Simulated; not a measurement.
# Magnetic order of FeAgO2 at several levels

```
CELL_PARAMETERS angstrom
3.03910 1.75463 12.39333
-1.51955 0.87731 6.19667
0.00000 -1.75463 6.19667
ATOMIC_POSITIONS crystal
Fe 0.25000 0.50000 0.50000
Ag 0.00000 0.00000 0.00000
O 0.05560 0.11120 0.11120
O 0.44440 0.88880 0.88880
Fe 0.75000 0.50000 0.50000
Ag 0.50000 0.00000 0.00000
O 0.55560 0.11120 0.11120
O 0.94440 0.88880 0.88880
```

The same starts (parallel, antiparallel patterns that fit this cell, and no moments) were run with plane-wave PAW DFT (atoms fixed, collinear spin, no spin-orbit coupling; 4×8×8 Γ-centred mesh, fermi-dirac occupations of width 0.050 eV) at these levels: PBE, 420 eV; PBE with U_eff = 4.0 eV on Fe d (all-electron-ortho-atomic projectors), 420 eV.

Which order does each level favour, and how strongly?

The runs give, at zero smearing:

| level | lowest state | mean moment on Fe (μB) | parallel less best compensated antiparallel (meV per Fe) | gain over no moments (meV per Fe) |
| --- | --- | --- | --- | --- |
| PBE | antiparallel, compensated | 3.58 | +140 | 516 |
| PBE + U | antiparallel, compensated | 3.91 | +32 | 1940 |

Site moments are taken in small spheres that don't touch (radius about 0.4 of the atom's shortest bond), so those of the magnetic atoms read low. Both levels favour antiparallel moments: the difference runs from +32 to +140 meV per Fe. The moment grows from 3.58 μB under PBE to 3.91 μB under PBE + U.

The cell is that of a Crystallography Open Database entry, unchanged but doubled along one cell vector so that moments can oppose.

Caveats: only orders that fit this cell were tried, so the true order may need a larger cell or canted moments; atoms and cell are held at the entry's values; differences under about 5 meV per magnetic atom weren't tested against a denser mesh or another U, and are taken as unresolved; the U is a value in common use, not computed for this crystal; the state without moments isn't the paramagnet, so the last column is no ordering energy, and a U inflates it; the entry's cell stands up to +6 GPa off zero pressure at these levels; the nearest magnetic atoms form triangles, which frustrates antiparallel coupling, so the true order may be non-collinear or need another cell.
